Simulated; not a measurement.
SiO$_{2}$: opening a crack plane

SiO$_{2}$, P6_222, a = 5.105 Å, c = 5.585 Å. This isn't the usual stable structure of the compound. The program: PBE, PAW, 420 eV, Γ-centred 5×5×2 mesh on 18 atoms, Gaussian smearing 0.05 eV; no spin polarisation. One cut on (001) per cell of 18 atoms is opened rigidly by x, between planes of O and Si that stand 0.93 Å apart; y is the energy per area (22.569 Å², 1 eV/Å² = 16.02 J/m²).

| x (Å) | y (J/m²) |
| --- | --- |
| 0.00 | 0.000 |
| 0.25 | 0.544 |
| 0.50 | 1.823 |
| 0.75 | ? |
| 1.00 | 4.792 |
| 1.50 | 6.377 |
| 2.00 | 6.815 |
| 3.00 | 7.034 |
| 4.50 | 7.111 |
| 6.00 | 7.139 |

Question: Fit the universal binding curve y = W[1 − (1 + x/l) e^(−x/l)] to the other rows, give the peak stress, and predict the missing value.

Answer: Least squares gives W = 7.21 J/m² and l = 0.451 Å. The stress dy/dx peaks at x = l with W/(e l) = 58.8 GPa, for rigid faces. At x = 0.75: x/l = 1.663, y = 3.570 J/m². The run gave 3.355 J/m², so the fit is 0.215 J/m² too high, within twice the rms miss on the fitted rows (0.198 J/m²).

Cost: 12 runs of about 9.9 core-minutes in all, on Arm Neoverse V2 (shared hosts).